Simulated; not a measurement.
## ZnSe (F-43m), a vibration from a frozen displacement

Method: DFT PBE, scalar-relativistic, plane waves, PAW. The runs took a 420 eV cutoff, a Γ-centred 8×8×8 mesh and Gaussian smearing (0.05 eV). No spin polarisation. Energies are free energies at this smearing, counted from the undisturbed cell; pressure is positive in compression.

Reference structure (as given, not relaxed at this level; it stands at 2.1 GPa):

```yaml
crystal:
  lattice:
    - [0.00000, 2.83380, 2.83380]
    - [2.83380, 0.00000, 2.83380]
    - [2.83380, 2.83380, 0.00000]
  atoms:
    - { symbol: Zn, position: [0.00000, 0.00000, 0.00000] }
    - { symbol: Se, position: [0.75000, 0.75000, 0.75000] }
```

Every Se atom is moved by x along the Cartesian unit vector (0.000, -0.707, -0.707); the cell and all other atoms stay fixed. The cell's volume is 45.51 Å³; the moved atoms weigh 78.971 u together and the others 65.380 u. Some rows repeat others by symmetry and weren't run.

| x (Å) | ΔE (meV/cell) | total force on the moved atoms along the move (eV/Å) | pressure (GPa) |
| --- | --- | --- | --- |
| -0.2000 | 115.31 | 1.1848 | 3.2071 |
| -0.1750 | 87.72 | 1.0237 | 2.9453 |
| -0.1500 | 64.08 | 0.8679 | 2.7200 |
| -0.1250 | 44.29 | 0.7164 | 2.5306 |
| -0.1000 | 28.23 | 0.5687 | 2.3764 |
| -0.0750 | 15.83 | 0.4238 | 2.2569 |
| -0.0500 | 7.02 | 0.2813 | 2.1718 |
| -0.0250 | 1.75 | 0.1403 | 2.1209 |
| 0.0000 | 0.00 | 0.0000 | 2.1040 |
| 0.0250 | 1.75 | -0.1403 | 2.1209 |
| 0.0500 | 7.02 | -0.2813 | 2.1718 |
| 0.0750 | 15.83 | -0.4238 | 2.2569 |
| 0.1000 | 28.23 | -0.5687 | 2.3764 |
| 0.1250 | 44.29 | -0.7164 | 2.5306 |
| 0.1500 | 64.08 | -0.8679 | 2.7200 |
| 0.1750 | 87.72 | -1.0237 | 2.9453 |
| 0.2000 | 115.31 | -1.1848 | 3.2071 |

Question: What frequency belongs to this motion?

Answer: The force constant is k = −dF/dx = 5.612 eV/Å², from the parabola through x = -0.0250, 0 and 0.0250. In every cell the moved atoms swing against the rest, so the mass is μ = m₁m₂/(m₁ + m₂) = 35.768 u, and ν̃ = 521.5 cm⁻¹ × √(|k|/μ) = 207 cm⁻¹, at this cell's pressure of 2.1 GPa. To first order in x, and within 1 %, the force on every atom lies along the move and, within each of the two groups, in proportion to the atom's mass, so this is itself a mode at the zone centre of this cell, taken without macroscopic field (the transverse frequency in a polar insulator).

Question: How far does the harmonic law reach?

Answer: At x = -0.200 Å, kx²/2 = 112.23 meV against the computed 115.31 meV (+2.7 %): the well is still close to harmonic there.

Question: The pressure changes with x². What does that say about the frequency under compression?

Answer: With E = k(V)x²/2, k ∝ V^(−2γ) and x scaling with the cell as V^(1/3), P − P0 = −∂E/∂V = (2γ − 2/3) ΔE/V. At x = 0.0500 Å, V(P − P0) = 45.51 × 0.06786 / 160.2 eV = 19.28 meV and ΔE = 7.02 meV, so γ = 1/3 + V(P − P0)/(2ΔE) = 1.71. This is the Grüneisen parameter of the motion under uniform scaling of the cell: shrinking the cell evenly by 1 % in volume raises the frequency by about 1.71 %.

Time and hardware: 8 of the runs behind this (PBE single point; inputs of 2 atoms) took 4.2 to 8.7 s of wall time each (median 6.1 s), on one thread of Intel Xeon Platinum 8259CL (Skylake/Cascade Lake) or Intel Xeon Platinum 8488C (Sapphire Rapids). Launch command: `dft run input.yaml --threads 1 --pin off --max-ram 2560MiB --backend cpu --events-out ev --progress --plain --runs-dir out`. The hosts were shared, and the program was a development build.
